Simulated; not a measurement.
Spin–orbit splittings in YP

```
Y P
1.0
     0.00000    2.83100    2.83100
     2.83100    0.00000    2.83100
     2.83100    2.83100    0.00000
Y P
1 1
Direct
  0.50000 0.50000 0.50000
  0.00000 0.00000 0.00000
```

Atoms are numbered in the order listed.

Conventional cell: a = 5.662 Å, b = 5.662 Å, c = 5.662 Å, α = 90.00°, β = 90.00°, γ = 90.00°. Around Y (atom 1) lie 6 P at 2.83 Å. P (atom 2) has 6 Y at 2.83 Å as nearest neighbours.

The cell is COD entry 1537922, as deposited and not checked against the literature; nothing was relaxed.

Methods: DFT, PBE, all-electron LAPW, scalar-relativistic; DFT, PBE, all-electron LAPW, Dirac equation with spin-orbit coupling.

The runs use a Γ-centred 10×10×10 k mesh, Fermi–Dirac smearing of 0.05 eV, basis error target 1 meV/atom, no spin polarisation.

Levels between -4 and 1 eV, each run counted from its own valence-band top where it has a gap, else its Fermi level. Scalar levels are listed once for both spins; with the coupling every spinor state is counted. Levels near the edges of the range can cross them.

(1) At Γ (0.000, 0.000, 0.000) the scalar-relativistic levels are 0.41 (×3). What are they with spin–orbit coupling?

(2) At W (0.500, 0.250, 0.750) the scalar-relativistic levels are -2.27 (×2), -2.25. What are they with spin–orbit coupling?

(3) At U (0.625, 0.250, 0.625) the scalar-relativistic levels are -2.60, -2.47, -1.40. What are they with spin–orbit coupling?

Answers

(1) 0.34 (×2), 0.44 (×4).

(2) -2.30 (×2), -2.25 (×2), -2.23 (×2).

(3) -2.61 (×2), -2.47 (×2), -1.40 (×2).

Cost: of two timed runs behind this (inputs of 2 atoms), the shorter needed 12 s of wall time and the longer 86 s, on one thread of Arm Neoverse V1 (where recorded). Launch command: `dft run input.yaml --threads 1 --pin off --max-ram 2048MiB --backend cpu --events-out ev --progress --plain --runs-dir out`. Some hosts were shared with other jobs. The program was a development build.
